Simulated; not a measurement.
# MgSe (F-43m), stationary points along a deformation path

All numbers below come from DFT PBEsol, scalar-relativistic, plane waves, PAW. Cutoff 420 eV, Γ-centred 8×8×8 k-points, Gaussian smearing of 0.05 eV. No spin polarisation. Energies are free energies at this smearing, counted from the undisturbed cell; pressure is positive in compression.

Zero of the scan (as given, not relaxed at this level; it stands at 0.0 GPa; this zinc-blende form isn't the usual structure):

```
Mg Se
1.0
     0.00000    2.96893    2.96893
     2.96893    0.00000    2.96893
     2.96893    2.96893    0.00000
Mg Se
1 1
Direct
  0.00000 0.00000 0.00000
  0.25000 0.25000 0.25000
```

At fixed volume and fractional coordinates, lengths along (0.000, 0.000, 1.000) are scaled against those across it; ρ is that ratio over its starting value. V = 26.170 Å³/atom. Δσ is the stress along the axis less the mean stress across it (compression positive).

| ρ | ΔE (meV/atom) | Δσ (GPa) | space group |
| --- | --- | --- | --- |
| 0.650 | 99.1 | 4.81 | I-4m2 |
| 0.707 | 62.9 | 3.23 | I-4m2 |
| 0.780 | 34.5 | 2.18 | I-4m2 |
| 0.850 | 16.9 | 1.62 | I-4m2 |
| 0.920 | 5.2 | 1.05 | I-4m2 |
| 0.960 | 1.4 | 0.59 | I-4m2 |
| 1.000 | 0.0 | 0.00 | F-43m |
| 1.050 | 2.4 | -0.96 | I-4m2 |
| 1.100 | 10.2 | -2.18 | I-4m2 |
| 1.200 | 45.1 | -5.39 | I-4m2 |
| 1.300 | 109.2 | -9.51 | I-4m2 |
| 1.414 | 220.7 | -15.05 | I-4m2 |
| 1.500 | 331.7 | -19.43 | I-4m2 |

Question: How does the stress give the slope of the energy, and where is the energy stationary?

Answer: Along the path d ln(length) is 2/3 d ln ρ on the axis and −1/3 d ln ρ across it, so dE/d ln ρ = −(2/3) V Δσ: the energy falls with ρ where Δσ is positive. Δσ vanishes or changes sign at ρ = 1.000 (F-43m), a minimum at 0.0 meV/atom. Pairs of stationary points between two samples would go unseen, and could change a minimum read from distant neighbours into a maximum. At ρ = 1.000 the cell is cubic, where symmetry alone makes the stress isotropic and the slope zero.

Question: Which shear constant sets the curvature at ρ = 1?

Answer: For a cubic crystal E/V = (2/3) C (ln ρ)² with C = C′ = (C11 − C12)/2, so Δσ = −2C ln ρ. The parabola of Δσ against ln ρ through ρ = 0.960, 1 and 1.050 gives C ≈ 8.4 GPa with the ions clamped, rough because the steps are large.

Question: Integrate that slope from ρ = 1 to 1.200 by the trapezoid rule.

Answer: With V/N in Å³ and 1 eV/Å³ = 160.2 GPa the slopes at ρ = 1.000, 1.050, 1.100, 1.200 are 0, 104, 237, 587 meV/atom per unit of ln ρ. The steps add 2.5 + 7.9 + 35.9 = 46.3 meV/atom, against 45.1 from the energies; the trapezoid rule misses the curvature of the slope within each step.

The gap closes along the scan, which can put kinks into the curve.

Run times: 13 of the runs behind this (PBEsol single point; inputs of 2 atoms) took 1.5 to 3 s of wall time each (median 2.6 s), on one thread (processor not recorded). The program was a development build.
